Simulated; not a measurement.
Runs of the program on NbP. It takes space group I4_1md (No. 109, tetragonal). Conventional cell: a = 3.350 Å, b = 3.350 Å, c = 11.480 Å, α = 90.00°, β = 90.00°, γ = 90.00°. Nb (site symmetry 2mm) has 6 P at 2.55 Å as nearest neighbours. P (site symmetry 2mm) has 6 Nb at 2.55 Å as nearest neighbours. The cell is a database's computed one.

```tsv
level	pressure (GPa)	largest force (eV/Å)
r2SCAN	-1.7	-
LDA	(b)	(a)
PBEsol	-6.4	0.02
PBE	-1.1	0.02
```

Alike in all rows: task band structure; potentials or basis all-electron LAPW, scalar-relativistic; no spin polarisation; cell as given; k mesh 11 × 11 × 11; cutoff (eV) 207; smearing fermi-dirac 0.05 eV; basis error allowed 0.002 eV/atom.

Question: Estimate the missing entries.

Answer: (a) 0.01; (b) -9.3.

Cost: 4 timed runs behind this (inputs of 4 atoms) took 68 to 74 s of wall time each, on 2 threads of Arm Neoverse V2. The hosts were shared, so the times are rough. The program was a development build.
